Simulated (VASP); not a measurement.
Write the native input for VASP 6.6.1 that does the following.

```
Task                   : single point
Functional             : PBE
Potentials or basis    : VASP PAW PBE potentials, release 64 (Hg, Ba_sv)
Cutoff                 : 520 eV
k mesh                 : 5 × 5 × 5
Occupations            : fermi-dirac, width 0.05 eV
Spin                   : no spin polarisation
Dipole correction      : no
Further INCAR settings : ALGO = Fast; EDIFF = 1e-07; NBANDS = 18
```

The structure of BaHg lies in POSCAR:

```
BaHg
1.0
    4.1787600400      0.0000000000      0.0000000000
    0.0000000000      4.1787600400      0.0000000000
    0.0000000000      0.0000000000      4.1787600400
Hg Ba
1 1
Direct
    0.5000000000      0.5000000000      0.5000000000
    0.0000000000      0.0000000000      0.0000000000
```

The cell comes from a database or a generator and needn't be the stable form of this composition.

These files were run (other wordings do the same):

INCAR

```
PREC = Accurate ; ENCUT = 520
EDIFF = 1E-7 ; ISMEAR = -1
SIGMA = 0.05 ; LREAL = F
LASPH = T ; NELM = 100
ALGO = Fast ; ISIF = 2
LWAVE = F ; LCHARG = F
GGA = PE ; NBANDS = 18
```

KPOINTS

```
Automatic mesh
0
Gamma
  5 5 5
```

Potentials or basis: VASP PAW PBE potentials, release 64 (Hg, Ba_sv).

The run is started by

```sh
$ cat potpaw_PBE.64/Hg/POTCAR potpaw_PBE.64/Ba_sv/POTCAR > POTCAR
$ mpirun -np 1 vasp_std > vasp.out
```

It gave:

| Item | Value |
| --- | --- |
| Pressure | 0.8 GPa |
| Band gap on the k mesh | none (metal or under the smearing width) |

It took 9.3 s on 1 thread of Intel(R) Xeon(R) 6975P-C (Granite Rapids), on a shared host, peak memory 0.17 GiB.
